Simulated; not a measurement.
# WO3 (P4/nmm): a series of runs

Aim: see how the results for WO3 move with the level of theory and the settings. Levels: PBE, RPBE. Tasks: single point, relaxation of cell and atoms.

All numbers are computed with an electronic-structure code; they aren't measurements. Logs are shortened: lines on timing, memory, paths and dates and some standing lists are left out, and cuts for length are marked.

### 1 The structure

It takes space group P4/nmm (No. 129, tetragonal). The conventional cell has a = 5.303 Å, b = 5.303 Å, c = 3.935 Å, α = 90.00°, β = 90.00°, γ = 90.00°. W (site symmetry 4mm) is surrounded by 5 O at 1.73 to 1.89 Å. Around O (site symmetry 4mm) lie 1 W at 1.73 Å. Around O (site symmetry 2/m) lie 2 W at 1.89 Å.

### 2 Single point, PBE

File input.yaml:

```yaml
crystal:
  lattice:
    - [5.3031, 0.0, 0.0]
    - [0.0, 5.3031, 0.0]
    - [0.0, 0.0, 3.9348]
  atoms:
    - { symbol: W, position: [0.0, 0.5, 0.0664] }
    - { symbol: W, position: [0.5, 0.0, 0.9336] }
    - { symbol: O, position: [0.0, 0.5, 0.506] }
    - { symbol: O, position: [0.5, 0.0, 0.494] }
    - { symbol: O, position: [0.25, 0.25, 0.0] }
    - { symbol: O, position: [0.75, 0.25, 0.0] }
    - { symbol: O, position: [0.75, 0.75, 0.0] }
    - { symbol: O, position: [0.25, 0.75, 0.0] }
hamiltonian:
  xc: pbe
  pseudopotentials: { kind: paw }
kpoints:
  mp_grid: { grid: [4, 4, 5] }
scf:
  occupations: { method: fermi_dirac, width: 0.05 }
output:
  forces: true
  stress: true
  eigenvalues: true
```

Potentials or basis: built-in PAW.

Run with:

```bash
$ dft run input.yaml --threads 4 --pin off --max-ram 11264MiB --backend cpu --events-out ev --progress --plain --runs-dir out
```

Log:

```text
Warning: RAYON_NUM_THREADS=4 ignored (pool sized by the plan → 4); use --threads N
Engine: dft, aarch64-unknown-linux-gnu
Pseudopotentials: kind: paw
Pseudopotential: W, paw, valence charge 14, recommended cutoff 420 eV (normal), W.paw
Pseudopotential: O, paw, valence charge 6, recommended cutoff 420 eV (normal), O.paw
Functional definition: PBE
  parameter kappa = 0.804
  parameter beta = 0.06672455060314922
  exchange = pbe_x(kappa = kappa, mu = beta*pi^2/3)
  correlation = pbe_c(beta = beta)
Crystal: 8 atoms, lattice volume = 110.658 Å³
Basis set: ecut = 420 eV, 2141 PW (Γ), exchange–correlation on 72×72×54 points (8 copies of the dense FFT grid, shifted against one another)
Bands: 40, of which v1, the nominal top of the filled ones, is band 32 counted from 1 (31 counted from 0)
Symmetry: 16 space group operations
Space group: P4/nmm (ITA 129), of the structure as read, at distance tolerance 4.8e-5 Å
k-points: 18 of 80
Non-local potential: W, projectors of the file, l = 0: 3, l = 1: 2, l = 2: 2, l = 3: 1
Non-local potential: O, projectors of the file, l = 0: 2, l = 1: 2, l = 2: 1
PAW form: soft (Blöchl's): semilocal exchange-correlation on the pseudo side does not see the compensation charge
PAW one-centre angular grid: W, 590 points (default); XC on 64 Gauss nodes
PAW one-centre angular grid: O, 110 points (default); XC on 64 Gauss nodes
Initial density: superposition of atomic densities (neutral atoms: chi_scale 0, normalization atom), corrected by the library's trained network
Initial wavefunctions: pseudopotential atomic-orbital guess
Functional: x = pbe(κ = 0.804, μ = 0.2195149727645171), c = pbe(β = 0.06672455060314922)
SCF iter   1: F=—  HF=-24176.678237 eV  |F-HF|=—  |Δ(HF+E_count)|=         —  Δρ=2.87e-3  dr2=5.10e-3  ethr=1.77e-3  ⟨swp⟩=6.0  Hψ=2890  notcnv=0  defer=3
preconditioner: auto → Resta (q_TF=auto, 2.490 Å⁻¹)  ε∞=5.5  [insulator: Δε(μ)=0.654 eV  Ē_g=11.572 eV  σ=0.050 eV  W_gap=1.00  n_scr=30 (ndim 8)  ℏωp=24.5 eV  f_vac=0.199  D(μ)=0.01/eV (n_scr^D=0)  ε∞_Penn≈5.5]
SCF iter   2: F=—  HF=-24176.678517 eV  |F-HF|=—  |Δ(HF+E_count)|=   2.80e-4  Δρ=1.62e-3  dr2=1.37e-3  ethr=7.97e-6  ⟨swp⟩=2.0  Hψ=1389  notcnv=0  defer=10
SCF iter   3: F=—  HF=-24176.678797 eV  |F-HF|=—  |Δ(HF+E_count)|=   2.80e-4  Δρ=7.06e-4  dr2=4.66e-4  ethr=2.14e-6  ⟨swp⟩=2.3  Hψ=1145  notcnv=0  defer=2
automatic band count: iteration 3 solves 39 bands in place of 40: the levels show a gap, and the empty bands left out lie too high to hold charge; the band table lists the bands solved (type scf.n_extra_bands for more)
SCF iter   4: F=—  HF=-24176.678842 eV  |F-HF|=—  |Δ(HF+E_count)|=   4.48e-5  Δρ=1.26e-4  dr2=1.71e-5  ethr=7.27e-7  ⟨swp⟩=2.4  Hψ=1149  notcnv=0  defer=2
SCF iter   5: F=—  HF=-24176.678018 eV  |F-HF|=—  |Δ(HF+E_count)|=   8.24e-4  Δρ=5.92e-5  dr2=4.51e-6  ethr=2.67e-8  ⟨swp⟩=2.0  Hψ=1158  notcnv=0  defer=2
SCF iter   6: F=—  HF=-24176.678019 eV  |F-HF|=—  |Δ(HF+E_count)|=   1.03e-6  Δρ=4.92e-5  dr2=2.03e-6  ethr=7.05e-9  ⟨swp⟩=2.0  Hψ=1117  notcnv=0  defer=2
SCF iter   7: F=—  HF=-24176.678018 eV  |F-HF|=—  |Δ(HF+E_count)|=   2.22e-7  Δρ=9.37e-6  dr2=1.44e-7  ethr=3.17e-9  ⟨swp⟩=2.0  Hψ=1079  notcnv=0  defer=2
SCF iter   8: F=-24176.678018 eV  HF=-24176.678018 eV  |F-HF|=4.91e-9  |Δ(HF+E_count)|=   9.78e-8  Δρ=2.20e-6  dr2=7.73e-9  ethr=1.56e-10  ⟨swp⟩=7.1  Hψ=2491  notcnv=0
SCF 1 converged in 8 iterations: F = -24176.678018 eV  dr2 = 7.73e-9
SCF converged after 8 iterations
Free energy (F): -24176.678018 eV
Harris-Foulkes:  -24176.678018 eV  (|F-HF|=4.91e-9)
Internal energy: -24176.677882 eV  (E = F + TS)
E sigma→0 (E₀):  -24176.677950 eV
Entropy (-TS):   -0.000136 eV (-0.017 meV/atom)
Fermi energy:    6.523429 eV
--- Per-component energies (eV) ---
  E_band       = -700.293469
  E_kinetic    = 1944.667952
  E_local      = -5468.159910  (includes V_loc(G=0)·N_el)
  E_nonlocal   = 283.874873
  E_hartree    = 2018.216635
  E_xc         = -971.399915
  E_vxc        = -1035.020309  (∫ρ·V_xc dr)
  E_paw        = -18072.178172  (= ΣΔE_a)
  E_vpaw       = -462.101476  (= ΣTr[D̂ρ^β])
  E_aug_tail   = 0.014802  (compensation charges beyond the density's cutoff)
  E_ewald      = -3911.714148
  E_smearing   = -0.000136  (= −TS)
  E_closure    = 0.000000  (closes the sum)
  Σ components = -24176.678018   (vs F -24176.678018, Δ=0.00e0)
--- Forces (eV/Å), atoms counted from 1 ---
  atom   1  W      0.00000000     0.00000000    -0.72948723
  atom   2  W      0.00000000     0.00000000     0.72948723
  atom   3  O      0.00000000     0.00000000     1.05201816
  atom   4  O      0.00000000     0.00000000    -1.05201816
  atom   5  O      0.00000000    -0.00000000     0.00000000
  atom   6  O      0.00000000     0.00000000    -0.00000000
  atom   7  O      0.00000000    -0.00000000    -0.00000000
  atom   8  O      0.00000000    -0.00000000     0.00000000
  max |Σ_I F_I| component: 2.22e-16 eV/Å
--- Stress (GPa, compression-positive) ---
        6.418725       0.000000       0.000000
        0.000000       6.418725       0.000000
        0.000000       0.000000      10.094609
  P = ⅓ Tr σ = 7.6440 GPa (76.440 kbar)
--- Band table (eV; the first three rows and the last of 18) ---
  k-point 0: bands = ["-68.4897", "-68.4893", "-32.8955", "-32.8910", "-32.8045", "-32.8045", "-32.7301", "-32.7301", "-12.3508", "-11.6408", "-11.5241", "-11.4341", "-10.3052", "-10.3052", "-0.9979", "-0.6800", "0.5420", "2.0861", "2.0861", "2.9277", "3.2204", "3.2204", "3.3092", "3.3092", "3.5803", "4.5474", "4.5474", "4.6145", "4.9621", "5.0514", "5.0514", "6.1914", "6.8438", "7.8488", "7.8488", "11.1995", "11.2349", "11.2349", "11.6796"]
  k-point 1: bands = ["-68.4897", "-68.4892", "-32.9120", "-32.9072", "-32.8036", "-32.8036", "-32.7293", "-32.7293", "-12.2283", "-11.5187", "-11.3082", "-11.2177", "-10.2990", "-10.2990", "-0.9971", "-0.6818", "0.5702", "1.3649", "1.3649", "1.6040", "2.0978", "3.0332", "3.0332", "3.4599", "3.4599", "4.2324", "4.8828", "4.9564", "4.9564", "5.0660", "5.0660", "6.1943", "6.8490", "8.6963", "8.6963", "11.3963", "11.3963", "11.6771", "11.8042"]
  k-point 2: bands = ["-68.4896", "-68.4891", "-32.9386", "-32.9333", "-32.8021", "-32.8021", "-32.7281", "-32.7281", "-12.1020", "-11.5099", "-10.7336", "-10.6729", "-10.2888", "-10.2888", "-0.9962", "-0.7205", "-0.1682", "0.0587", "0.6162", "0.6930", "0.6930", "2.6283", "2.6283", "3.4278", "3.4278", "3.9311", "4.7590", "5.0427", "5.0427", "5.7222", "5.7222", "6.1980", "6.8565", "9.9288", "9.9288", "11.6726", "11.8024", "11.8128", "11.8128"]
  k-point 17: bands = ["-68.4894", "-68.4894", "-32.9359", "-32.9359", "-32.8066", "-32.8066", "-32.7240", "-32.7240", "-11.7829", "-11.7829", "-10.6994", "-10.6994", "-10.3298", "-10.3298", "-0.8703", "-0.8703", "-0.0682", "-0.0682", "0.6321", "0.6321", "2.6045", "2.6045", "2.6752", "2.6752", "3.8258", "3.8258", "4.1692", "4.1692", "4.3850", "4.3850", "5.6969", "5.6969", "9.9656", "9.9656", "10.3159", "10.3159", "11.7974", "11.7974", "13.0743"]
```

It took 1.1 s on 4 threads of Arm Neoverse V2, shared host; peak memory 0.43 GiB.

Results:

```yaml
Free_energy: -24176.6780 eV
Pressure: 7.6 GPa
Largest_force: 1.052 eV/Å
Band_gap_on_the_k_mesh: 0.65 eV, indirect (least direct gap 0.65 eV)
```

Forces in eV/Å, atoms in the order of the input:
```
W    0.000  0.000 -0.729
W    0.000  0.000  0.729
O    0.000  0.000  1.052
O    0.000  0.000 -1.052
O    0.000  0.000  0.000
O    0.000  0.000  0.000
O    0.000  0.000  0.000
O    0.000  0.000  0.000
```

Caveat: odd divisions of the mesh miss points on the zone boundary, where band edges often lie, so the gap on the mesh can be too wide; the pressure holds a Pulay correction of +0.7 GPa for the finite cutoff; spin-orbit coupling is left out, which moves the levels of the heavy elements; the cell was measured hot, at 1200 K; forces of over 1 eV/Å show positions far from the minimum, so gaps and moduli don't describe the material at rest. A k mesh can miss the band edges.

### 3 Relaxation of cell and atoms, RPBE

input.yaml: that of step 2 with these lines changed.

```diff
@@ -15,3 +15,3 @@
 hamiltonian:
-  xc: pbe
+  xc: rpbe
   pseudopotentials: { kind: paw }
@@ -25 +25,5 @@
   eigenvalues: true
+relax:
+  f_tol: 0.01
+  max_steps: 40
+  cell: { stress_tol: 0.05 }
```

Potentials or basis: built-in PAW.

Run with:

```bash
$ dft run input.yaml --threads 4 --pin off --max-ram 11264MiB --backend cpu --events-out ev --progress --plain --runs-dir out
```

Wall time 19 s (4 threads of Arm Neoverse V2, shared host); peak memory 0.47 GiB.

The run converged. Its results:

```yaml
Free_energy: -24213.0354 eV
Relaxed_volume: 14.91 Å³/atom
Relaxed_cell: a = 5.349 Å, b = 5.349 Å, c = 4.170 Å, α = 90.00°, β = 90.00°, γ = 90.00°
Space_group_after_relaxing_to_0.05_Å: P4/nmm (No. 129)
Energy_gained_by_relaxing: 27.1 meV/atom
Ionic_steps: 14
Pressure_after_relaxing: 0.0 GPa
Band_gap_on_the_k_mesh: 0.63 eV, direct
```

Forces in eV/Å, atoms in the order of the input:
```
W    0.000  0.000  0.000
W    0.000  0.000  0.000
O    0.000  0.000  0.003
O    0.000  0.000 -0.003
O    0.000  0.000  0.000
O    0.000  0.000  0.000
O    0.000  0.000  0.000
O    0.000  0.000  0.000
```

The path:
| step | energy change (eV) | largest force (eV/Å) | volume (Å³) |
| --- | --- | --- | --- |
| 1 | 0.0000 | 1.0570 | 110.66 |
| 2 | -0.1635 | 0.2853 | 116.66 |
| 3 | -0.1681 | 0.2416 | 116.55 |
| 4 | -0.1752 | 0.0452 | 116.87 |
| 5 | -0.1751 | 0.0196 | 117.36 |
| 6 | -0.1746 | 0.0074 | 117.58 |
| 7 | -0.1743 | 0.0001 | 117.68 |
| 8 | -0.2130 | 0.0011 | 117.68 |
| 9 | -0.2130 | 0.0050 | 118.67 |
| 10 | -0.2120 | 0.0164 | 119.02 |
| 11 | -0.2119 | 0.0007 | 119.06 |
| 12 | -0.2172 | 0.0008 | 119.06 |
| 13 | -0.2165 | 0.0030 | 119.29 |
| 14 | -0.2171 | 0.0029 | 119.29 |

Final structure:
```yaml
crystal:
  lattice:
    - [5.34871, 0.00000, 0.00000]
    - [0.00000, 5.34871, 0.00000]
    - [0.00000, 0.00000, 4.16967]
  atoms:
    - { symbol: W, position: [0.00000, 0.50000, 0.07614] }
    - { symbol: W, position: [0.50000, 0.00000, 0.92386] }
    - { symbol: O, position: [0.00000, 0.50000, 0.49308] }
    - { symbol: O, position: [0.50000, 0.00000, 0.50692] }
    - { symbol: O, position: [0.25000, 0.25000, 0.00000] }
    - { symbol: O, position: [0.75000, 0.25000, 0.00000] }
    - { symbol: O, position: [0.75000, 0.75000, 0.00000] }
    - { symbol: O, position: [0.25000, 0.75000, 0.00000] }
```

Levels at points of the mesh, in eV from the valence-band top:
```tsv
k point	band 28	band 29	band 30	band 31	band 32	band 33	band 34	band 35	band 36	band 37
(0.00, 0.00, 0.00)	-1.57	-1.19	-1.09	-1.09	0.00	0.63	2.04	2.04	4.25	5.07
(0.00, -0.50, 0.00)	-1.95	-1.77	-1.77	-0.76	-0.76	3.15	3.15	3.49	3.49	3.68
(-0.50, -0.50, 0.00)	-1.98	-1.69	-1.69	-1.57	-1.57	2.18	2.18	3.87	3.87	4.79
```

Caveat: odd divisions of the mesh miss points on the zone boundary, where band edges often lie, so the gap on the mesh can be too wide; the plane-wave basis is chosen anew once the cell has moved, so the energies of steps on either side of that aren't comparable; the pressure holds a Pulay correction of +0.5 GPa for the finite cutoff; spin-orbit coupling is left out, which moves the levels of the heavy elements; the PAW data sets come from PBE, with cores solved anew for the run's functional, which leaves a small shift of forces and pressure. RPBE and its kin give volumes clearly too large for solids.
